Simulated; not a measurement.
## Zone-centre phonons of YS at 2 GPa: input and output

These are results of an electronic-structure code, DFT PBEsol, scalar-relativistic, plane waves, PAW, not measurements.

Launched with:
```bash
dft run input.yaml --threads 1 --pin off --max-ram 3072MiB --backend cpu --events-out ev --progress --plain --runs-dir out
```

Input (bare energies are in eV):
```yaml
crystal:
  lattice:
    - [0.0, 2.7140008152, 2.7140008152]
    - [2.7140008152, 0.0, 2.7140008152]
    - [2.7140008152, 2.7140008152, 0.0]
  atoms:
    - { symbol: "Y", position: [0.5, 0.5, 0.5] }
    - { symbol: S, position: [0.0, 0.0, 0.0] }
basis:
  ecutwfc: 420
kpoints:
  mp_grid: { grid: [14, 14, 14] }
hamiltonian:
  xc: pbesol
scf:
  occupations: { method: fermi_dirac, width: 0.15 }
output:
  eigenvalues: true
phonons:
  method: dfpt
  eigenvectors: true
```

The end of the output:
```
--- Phonons (Γ-DFPT): 2 representative perturbations + reference, on 244 of 2744 k-points (Σ response iterations 6) ---
  k mesh reduced under 8 symmetry operations, with k and −k counted as one. Each operation leaves every solved perturbation unchanged. A smaller set is not used because it would not reduce the number of displacements ...
  ASR residual: 5.259e-4 → 0.000e0 eV/Å²; symmetrization residual: 3.133e-6 eV/Å²
  ASR residual per site (eV/Å²): 5.26e-4 9.31e-5
  Γ frequencies (cm⁻¹): 0.00 0.00 0.00 306.57 306.57 306.57
  non-analytic LO–TO correction: not included (Born effective charges unavailable; polar crystals: no LO–TO splitting at Γ)
```

It took 38 s on 1 thread of Arm Neoverse V2 (shared host), peak memory 0.66 GiB.

In a metal, frequencies and elastic constants depend on the k mesh and the smearing, soft modes and shear constants most. Spin polarisation was left out, and a magnetic state may lie lower.